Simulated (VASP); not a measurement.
The system is In2Pt.

```
In Pt
1.0
     0.00000    3.18200    3.18200
     3.18200    0.00000    3.18200
     3.18200    3.18200    0.00000
In Pt
2 1
Direct
  0.25000 0.25000 0.25000
  0.75000 0.75000 0.75000
  0.00000 0.00000 0.00000
```

| Quantity | Value |
| --- | --- |
| Program | VASP 6.6.1 |
| Task | relaxation of cell and atoms |
| Functional | PBE |
| Potentials or basis | VASP PAW PBE potentials, release 64 (In_d, Pt) |
| Cutoff | 520 eV |
| k mesh | 10 × 10 × 10 |
| Occupations | gaussian, width 0.1 eV |
| Spin | no spin polarisation |

At the start: pressure 5.5 GPa; volume 21.48 Å³/atom.

Problem. Where does the relaxation end?

Solution. Over 3 steps the energy falls by 18.6 meV/atom and the volume is 22.64 Å³/atom (+5.4 %); space group Fm-3m (No. 225, to 0.05 Å).

Step by step:
| step | energy change (eV) | largest force (eV/Å) | pressure (GPa) | volume (Å³) |
| --- | --- | --- | --- | --- |
| 1 | 0.0000 | 0.0000 | 5.48 | 64.44 |
| 2 | -0.0062 | 0.0000 | -4.11 | 71.54 |
| 3 | -0.0557 | 0.0000 | 0.00 | 67.92 |

Final structure:
```
CELL_PARAMETERS angstrom
0.00000 3.23828 3.23828
3.23828 0.00000 3.23828
3.23828 3.23828 0.00000
ATOMIC_POSITIONS crystal
In 0.25000 0.25000 0.25000
In 0.75000 0.75000 0.75000
Pt 0.00000 0.00000 0.00000
```

Timing: the PBE cell relaxation behind this (3 atoms in its input) needed 78 s (wall time) on one MPI rank of Intel Xeon 6975P-C (Granite Rapids). Launch command: `mpirun -np 1 vasp_std > vasp.out`. The host was shared with other jobs.
